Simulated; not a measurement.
## Pd: equation of state with PBEsol

Crystal: Pd.

```
CELL_PARAMETERS angstrom
-1.57228 1.57228 1.57228
1.57228 -1.57228 1.57228
1.57228 1.57228 -1.57228
ATOMIC_POSITIONS crystal
Pd 0.00000 0.00000 0.00000
```

This isn't the form of Pd at room conditions, which is fcc.

| Property | Result |
| --- | --- |
| Program | unnamed code |
| Task | equation of state |
| Functional | PBEsol |
| Potentials or basis | all-electron LAPW, scalar-relativistic |
| Basis error allowed | 0.0005 eV/atom |
| k mesh | 12 × 12 × 12 |
| Occupations | fermi-dirac, width 0.05 eV |
| Spin | no spin polarisation |

- Equilibrium volume: 14.66 Å³/atom (rough: see the caveat)
- Bulk modulus: 200 GPa (rough)

Energy against volume, from the lowest point:
| volume (Å³/atom) | energy (meV/atom) |
| --- | --- |
| 14.614 | 0.00 |
| 14.925 | 2.89 |
| 15.236 | 13.10 |
| 15.547 | 29.70 |
| 15.858 | 51.84 |
| 16.169 | 78.80 |
| 16.480 | 109.93 |

All runs of the series together: 48 s on 1 thread of Arm Neoverse V2, with other jobs on the host.

Caveat: the minimum lies near or beyond the end of the volumes run.
